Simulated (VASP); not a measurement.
## ZnCl2 under changes of volume

One of the cells (24.835 Å³/atom); the others are scaled copies at fixed shape and fractional positions:

```
Zn Cl
1.0
     1.89950    1.09668    5.96088
    -1.89950    1.09668    5.96088
     0.00000   -2.19335    5.96088
Zn Cl
1 2
Cartesian
  0.0000 0.0000 0.0000
  0.0000 0.0000 13.4120
  0.0000 0.0000 4.4707
```

```yaml
Program: VASP 6.6.1
Functional: PBE
Potentials_or_basis: VASP PAW PBE potentials, release 64 (Zn, Cl)
Cutoff: 520 eV
k_mesh: 8 × 8 × 8
Occupations: fermi-dirac, width 0.05 eV
Spin: no spin polarisation
```

```tsv
volume (Å³/atom)	energy over the lowest point (meV/atom)	pressure (GPa)	gap on the mesh (eV)	largest force (eV/Å)
22.887	0.00	-3.9	3.42	0.886
23.374	12.81	-4.6	3.32	0.965
23.861	27.65	-5.2	3.23	1.036
24.835	62.41	-6.3	3.05	1.159
25.322	?	?	?	?
25.809	102.55	-7.0	2.89	1.259
```

Q: What does the run at 25.322 Å³/atom give?

A: Energy over the lowest point 81.90 meV/atom; pressure -6.7 GPa; gap on the mesh 2.97 eV; largest force 1.212 eV/Å.

Worked out: A Birch-Murnaghan fit of order 3 (a polynomial in V^(-2/3)) to the other rows has no minimum within the range. It gives 81.90 meV/atom at 25.322 Å³/atom, against the run's 81.90, and -dE/dV = -6.6 GPa, against -6.7. A straight line through the other rows of the gap, of slope -4.41 eV per unit of ln V, gives 2.97 eV, against the run's 2.97.

Energies are extrapolated to zero smearing.

Caveats: the cell's inner coordinates are idealised or old, which leaves forces on the atoms.

A mesh can miss the band edges.

Run times: 6 timed runs behind this (PBE equation of state; inputs of 3 atoms) took 3 to 3.4 min of wall time each (median 3.2 min), on one MPI rank of Intel Xeon Platinum 8488C (Sapphire Rapids). Launch command: `mpirun -np 1 vasp_std > vasp.out`. The hosts were shared, so the times are rough.
